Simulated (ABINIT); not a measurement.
Here is an ABINIT 10.8.3 (patched build) calculation.

The input run.abi:

```
# Datasets
ndtset 3

# Pseudopotentials
pp_dirpath "./"
pseudos "Ba.upf, Fe.upf, O.upf"

# Structure
acell 3*1.0 Angstrom
rprim
     3.9004547600     0.0000000000     0.0000000000
     0.0000000000     3.9004547600     0.0000000000
     0.0000000000     0.0000000000     3.9004547600
ntypat 3
znucl 56 26 8
natom 5
typat 1 2 3 3 3
chkprim 0
chksymtnons 0
tolsym 1.0e-6
xred
            0.0            0.0            0.0
            1/2            1/2            1/2
            1/2            0.0            1/2
            0.0            1/2            1/2
            1/2            1/2            0.0

# Plane-wave basis
ecut 1224.512381 eV
ecutsm 0.5

# k points
ngkpt 8 8 8
nshiftk 1
shiftk 0.5 0.5 0.5
istwfk *1

# Exchange and correlation
ixc -116133

# Bands and occupations
occopt 3
tsmear 0.05 eV

# Spin
nsppol 2
spinat
     0.0000000000     0.0000000000     0.0000000000
     0.0000000000     0.0000000000     3.0000000000
     0.0000000000     0.0000000000     0.0000000000
     0.0000000000     0.0000000000     0.0000000000
     0.0000000000     0.0000000000     0.0000000000

# SCF cycle
nstep 80

# Output
iomode 3
prteig 0
prtebands 0

# Dataset 1: ground state
nband1 28
tolvrs1 1.0e-12
prtden1 1
prtwf1 0
kptopt1 1

# Dataset 2: empty bands at fixed density
iscf2 -3
getden2 1
nband2 32
nbdbuf2 4
tolwfr2 1.0e-12
nstep2 120
prtden2 0
kptopt2 1

# Dataset 3: wave functions and velocity matrix elements in the full zone
optdriver3 8
wfk_task3 "wfk_optics_fullbz"
getwfk3 2
nband3 28
kptopt3 1
prtevk3 1
inclvkb3 2
```

File optic.abi:

```
&FILES
 ddkfile_1 = 'runo_DS3_1_EVK.nc',
 ddkfile_2 = 'runo_DS3_2_EVK.nc',
 ddkfile_3 = 'runo_DS3_3_EVK.nc',
 wfkfile = 'runo_DS3_WFK.nc'
/
&PARAMETERS
 broadening = 0.005512,
 domega = 0.002,
 maxomega = 0.8,
 scissor = 0.000000,
 tolerance = 0.002
/
&COMPUTATIONS
 num_lin_comp = 1,
 lin_comp = 11,
 num_nonlin_comp = 0
/
```

Potentials or basis: PseudoDojo NC SR PBEsol v0.4.1 standard.

Run with:

```sh
$ mpirun --bind-to none -np 4 abinit run.abi > log 2>&1
$ optic optic.abi > optic.log 2>&1
```

Q: What does it give for the pressure?

A: -0.8 GPa.

Q: Predict the site moments.

A: Ba +0.01; Fe +2.94; O +0.19 μB.

Dielectric function (mean over the directions given):
| energy (eV) | real part | imaginary part |
| --- | --- | --- |
| 0.33 | 10.14 | 6.48 |
| 0.98 | 9.91 | 6.45 |
| 1.63 | 9.33 | 8.95 |
| 2.29 | -0.03 | 9.28 |
| 2.94 | -0.19 | 3.38 |
| 3.70 | 1.35 | 1.75 |
| 4.35 | 2.40 | 1.73 |
| 5.01 | 2.71 | 2.77 |
| 5.66 | 0.99 | 1.53 |
| 6.31 | 2.55 | 1.34 |
| 7.08 | 3.34 | 1.38 |
| 7.73 | 3.83 | 2.39 |
| 8.38 | 3.77 | 3.90 |
| 9.03 | 2.48 | 4.45 |
| 9.69 | 1.56 | 3.79 |
| 10.45 | 0.40 | 3.88 |
| 11.10 | -0.20 | 2.84 |
| 11.76 | 0.37 | 2.09 |
| 12.41 | 0.36 | 2.13 |
| 13.06 | 0.43 | 1.83 |
| 13.82 | -0.10 | 2.09 |
| 14.48 | 0.01 | 1.06 |
| 15.13 | 0.86 | 0.97 |
| 15.78 | 1.25 | 1.36 |
| 16.44 | 1.27 | 1.89 |
| 17.20 | 1.07 | 2.14 |
| 17.85 | 1.24 | 2.42 |
| 18.50 | -0.08 | 3.39 |
| 19.16 | -1.20 | 2.92 |
| 19.92 | -1.85 | 1.01 |

Caveat: this set's barium file shifts pressures by 1 GPa against other sets; the intraband (Drude) term is left out; this release of the barium file is off; spectra need much finer meshes, so this one isn't converged; independent-particle spectra lack excitons; a cell with one magnetic atom can't hold antiferromagnetic order, which such compounds often take. Spin-orbit coupling is left out, which matters for the levels of Ba.

The ABINIT run behind this (5 atoms in its input) took 2.7 min of wall time on 4 MPI ranks of Intel Xeon 6975P-C (Granite Rapids). The host was shared with other jobs.
